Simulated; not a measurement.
ScPt: the change of pressure with volume scale

Periodic Kohn-Sham DFT of a crystal at fixed atoms, scaled to volume_scale times the given cell; pressure positive in compression, energy less spherical unpolarised free atoms, largest_vzz the field gradient of largest size among the nuclei. The results are calculated, by an electronic-structure code.

The cell before it is scaled or strained (space group Pm-3m, No. 221):
```
ScPt
1.0
      3.2700     0.0000     0.0000
      0.0000     3.2700     0.0000
      0.0000     0.0000     3.2700
Sc Pt
1 1
Direct
  0.50000 0.50000 0.50000
  0.00000 0.00000 0.00000
```

Settings of every row: method frozen-core PAW; functional PBE; relativity scalar; k mesh 10x10x10; filling fermi-dirac; smearing width 0.05 eV; wave cutoff 420 eV; paw set soft_2.

Atom start moment: 0 on all atoms.

Limits: no spin-orbit coupling on heavy atoms.

```
row  volume scale  V (Å³/atom)  pressure (GPa)
  1          0.95       16.609          13.603
  2         0.975       17.046           8.861
  3             1       17.483           4.685
  4         1.025        17.92               ?
  5          1.05       18.357          -2.215
```

Question: what pressure should row 4 give?

Worked fit of pressure. Take u = (V_r/V)^(2/3) − 1 with V_r = 17.264 Å³ an atom, which is twice the finite (Eulerian) strain; such expansions in the strain, on which the Birch-Murnaghan equation of state is built, carry the rest volume and the bulk modulus. The shown rows have u = 0.02612, 0.00851, -0.00837, -0.0401. Least squares give pressure = 6.7116 + 247.552 × u + 622.23 × u² GPa; a straight line predicts inner rows, each left out in turn, worse (root mean square 0.43 against 0.0047 GPa). The rows lie off it by 0.001, -0.002, 0.002, 0.000. The pressure vanishes at u = -0.0293, or V = 18.05 Å³ an atom, and there the bulk modulus at fixed shape and fractions is B = −V dP/dV = (2/3)(1 + u) dP/du = 137 GPa. The withheld row has u = -0.02456, so the fit gives 6.7116 + 247.552 × (-0.02456) + 622.23 × (-0.02456)² = 1.007 GPa.

The calculation gave 1.01 GPa. The fit lies 0.003 GPa (0.019 % of the column's range) below it; its largest miss of a shown row is 0.002 GPa.

Run times: 5 timed runs behind this (inputs of 2 atoms) needed 4.1 to 17 s of wall time each (median 4.3 s), on one thread (processor not recorded). The program was a development build.
